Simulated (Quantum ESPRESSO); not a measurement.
**Cu3Pd under changes of volume**

One of the cells (12.561 Å³/atom); the others are scaled copies at fixed shape and fractional positions:

```
Pd Cu
1.0
     3.69000    0.00000    0.00000
     0.00000    3.69000    0.00000
     0.00000    0.00000    3.69000
Pd Cu
1 3
Cartesian
  0.0000 0.0000 0.0000
  1.8450 1.8450 0.0000
  1.8450 0.0000 1.8450
  0.0000 1.8450 1.8450
```

| Property | Result |
| --- | --- |
| Program | Quantum ESPRESSO 7.5 |
| Functional | r2SCAN |
| Potentials or basis | SG15 PBE 1.2 |
| Cutoff | 1197 eV |
| Density cutoff | 4789 eV |
| k mesh | 3 × 3 × 3 |
| Occupations | fermi-dirac, width 0.05 eV |
| Spin | no spin polarisation |

```tsv
volume (Å³/atom)	energy over the lowest point (meV/atom)	pressure (GPa)
11.807	17.49	9.7
12.058	5.58	5.4
12.310	0.01	1.6
12.561	0.00	-1.8
12.812	?	?
13.063	14.21	-7.3
13.315	27.33	-9.6
```

Question: What does the run at 12.812 Å³/atom give?

Answer: Energy over the lowest point 4.94 meV/atom; pressure -4.7 GPa.

Worked out: A Birch-Murnaghan fit of order 3 (a polynomial in V^(-2/3)) to the other rows has its minimum at 12.43 Å³/atom with B0 = V·E''(V) = 165 GPa and B' = 5.3. It gives 4.94 meV/atom at 12.812 Å³/atom, against the run's 4.94, and -dE/dV = -4.6 GPa, against -4.7.

Energies are extrapolated to zero smearing.

Caveats: all runs use coarse meshes; the potentials were made for another functional, which shifts forces and pressure.

Run times: 7 timed runs behind this (r2SCAN single point; inputs of 4 atoms) took 2 to 2.7 min of wall time each (median 2.3 min), on 2 MPI ranks of AMD EPYC (Zen 3). Launch command: `OMP_NUM_THREADS=1 mpirun -n 2 pw.x -nk 2 -in pw.in > pw.out`. The hosts were shared with other jobs.
